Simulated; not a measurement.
ZnNi, DFT, PBE, PAW with the program's default frozen-core files, scalar-relativistic, run on 1 thread of AMD EPYC 7R43 64-Core Processor (Zen 3) on a shared host.

The cell is the one relaxed in the Materials Project (mp-1486), not relaxed further here; entries there can be hypothetical.

Command: `dft run input.yaml --threads 1 --pin off --max-ram 2048MiB --backend cpu --events-out ev --progress --plain --runs-dir out`

```yaml
crystal:
  lattice:
    - [2.889128, 0.0, 0.0]
    - [0.0, 2.889128, 0.0]
    - [0.0, 0.0, 2.889128]
  atoms:
    - { symbol: Zn, position: [0.5, 0.5, 0.5] }
    - { symbol: Ni, position: [0.0, 0.0, 0.0] }
kpoints:
  mp_grid: { grid: [13, 13, 13] }
  band_path:
    path:
      - [0.0, 0.0, 0.0]
      - [0.0, 0.5, 0.0]
      - [0.5, 0.5, 0.0]
      - [0.0, 0.0, 0.0]
      - [0.5, 0.5, 0.5]
      - [0.0, 0.5, 0.0]
      - [0.5, 0.5, 0.5]
      - [0.5, 0.5, 0.0]
    npoints: 5
scf:
  occupations: { method: fermi_dirac, width: 0.08 }
hamiltonian:
  xc: pbe
  pseudopotentials: { kind: paw }
output:
  forces: true
  stress: true
  eigenvalues: true
  efg: { contact_densities: true }
```

**Question.** How large is the problem that the program sets up?

**Answer.** 84 irreducible k-points, 461 plane waves at Γ, 19 bands.

**Question.** About how long does it take, and how much memory does it use?

**Answer.** 3.8 s of wall time for 6 SCF iterations, with a peak of 0.43 GiB. Times on shared machines scatter by tens of per cent.

**Question.** And the same cell and mesh by full-potential LAPW, asked for forces, stress, eigenvalues and the same band path, on the same hardware?

**Answer.** 21 s, peak memory 0.45 GiB.
